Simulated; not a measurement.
**CsHgF3: the cell at several levels of theory**

The task here is to estimate one member of a computed series from the others.

The runs shown are made with an electronic-structure code. PAW datasets, plane waves, zero pressure. No spin polarisation and no zero-point or thermal motion.

### The cell

Space group Pm-3m (No. 221), cubic; a = 4.570 Å in the conventional setting, 19.09 Å³ an atom. Cs has 12 F at 3.23 Å; Hg has 6 F at 2.29 Å; F has 2 Hg at 2.29 Å and 4 Cs at 3.23 Å.

The structure in full:

Space group Pm-3m (No. 221). a = 4.570 Å, b = 4.570 Å, c = 4.570 Å, α = 90.00°, β = 90.00°, γ = 90.00°
```
atom  site  symmetry       x       y       z
  Cs    1a      m-3m  0.0000  0.0000  0.0000
  Hg    1b      m-3m  0.5000  0.5000  0.5000
   F    3c    4/mm.m  0.0000  0.5000  0.5000
```

The first run:

Contents of input.yaml:

```yaml
crystal:
  lattice:
    - [4.57, 0.0, 0.0]
    - [0.0, 4.57, 0.0]
    - [0.0, 0.0, 4.57]
  atoms:
    - { symbol: Cs, position: [0.0, 0.0, 0.0] }
    - { symbol: Hg, position: [0.5, 0.5, 0.5] }
    - { symbol: F, position: [0.0, 0.5, 0.5] }
    - { symbol: F, position: [0.5, 0.0, 0.5] }
    - { symbol: F, position: [0.5, 0.5, 0.0] }
kpoints:
  mp_grid: { grid: [6, 6, 6] }
hamiltonian:
  xc: pbe
scf:
  occupations: { method: fermi_dirac, width: 0.02 }
relax:
  f_tol: 0.005
  cell: {}
```

Launch:

```sh
dft run input.yaml --threads 2 --pin off --max-ram 18432MiB --backend cpu --events-out ev --progress --plain --runs-dir out
```

Steps of the session up to this table: Relaxing with PBE; Relaxation with r2SCAN; Relaxation with PBEsol; Relaxing with LDA.

One table of the session follows, with a row left open; its other results are not shown here.

It belongs to the step «The cells side by side». 

```
 level  a (Å)  volume (Å³/atom)
   PBE      ?                 ?
r2SCAN  4.585            19.282
PBEsol  4.572            19.109
   LDA  4.490            18.098
```

**Question.** Estimate the row for PBE.

The run gave: a (Å): 4.666; volume (Å³/atom): 20.318. In the column «a (Å)» it is the highest.

What this shows: From the start to the first minimum the volume moved by +6.4 %. The volume runs from LDA (least) to PBE (most), a spread of 12.3 %, or 3.9 % in length if all axes shared it alike.

Wall times with 5 atoms in the input: PBE relaxation, 5.6 s; LDA relaxation, 6.5 s; PBEsol relaxation, 7.1 s; r2SCAN relaxation, 13 s. They ran on 2 threads (processor not recorded). This isn't a like-for-like benchmark. The program was a development build.
